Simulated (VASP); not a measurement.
Runs of VASP 6.6.1 on B5W2. Symmetry: R-3m, No. 166, trigonal system. The conventional cell has a = 3.011 Å, b = 3.011 Å, c = 20.930 Å, α = 90.00°, β = 90.00°, γ = 120.00°. Around W (site symmetry 3m) lie 13 B at 2.31 to 2.59 Å. B (site symmetry -3m) has 6 B at 1.78 Å as nearest neighbours. B (site symmetry 3m) has 3 B at 1.74 Å as nearest neighbours. B (site symmetry 3m) has 6 B at 1.78 to 1.92 Å as nearest neighbours. 

```tsv
task	level	potentials or basis	cell	k mesh	cutoff (eV)	gap on the mesh (eV)	pressure (GPa)	relaxed volume (Å³/atom)	largest force (eV/Å)
relaxation of cell and atoms	PBE	VASP PAW PBE potentials, release 64 (W_sv, B)	relaxed	7 × 7 × 7	900	none	0.1	8.45	0.02
relaxation of cell and atoms	PBE	VASP PAW PBE potentials, release 64 (W, B)	relaxed	7 × 7 × 7	900	none	0.2	(a)	0.02
single point	PBE	VASP PAW PBE potentials, release 64 (W_sv, B)	as given	10 × 10 × 10	520	none	28.7	-	0.51
relaxation of cell and atoms	LDA	VASP PAW LDA potentials, release 64 (W_sv, B)	relaxed	7 × 7 × 7	600	none	0.0	8.15	0.01
```

Alike in all rows: no spin polarisation; smearing fermi-dirac 0.05 eV.

Q: Estimate the missing entries.

A: (a) 8.43.

Caveats: the pressure on the cell as given is tens of GPa (some runs).

A k mesh can miss the band edges, and the runs leave out spin-orbit coupling on W.

A gap of «none» marks a metal or a gap under the smearing width.

Not every run made on this cell is shown here.

Wall-clock times with 7 atoms in the input: PBE single point, 12 min on one MPI rank of Intel Xeon Platinum 8488C (Sapphire Rapids); PBE cell relaxation (2 runs), 28 to 45 min each on one MPI rank of AMD EPYC 9R45 (Zen 5); LDA cell relaxation, 40 min on one MPI rank of Intel Xeon Platinum 8375C (Ice Lake). The times give a sense of scale, and aren't a controlled comparison. The hosts were shared with other jobs, which can slow a run.
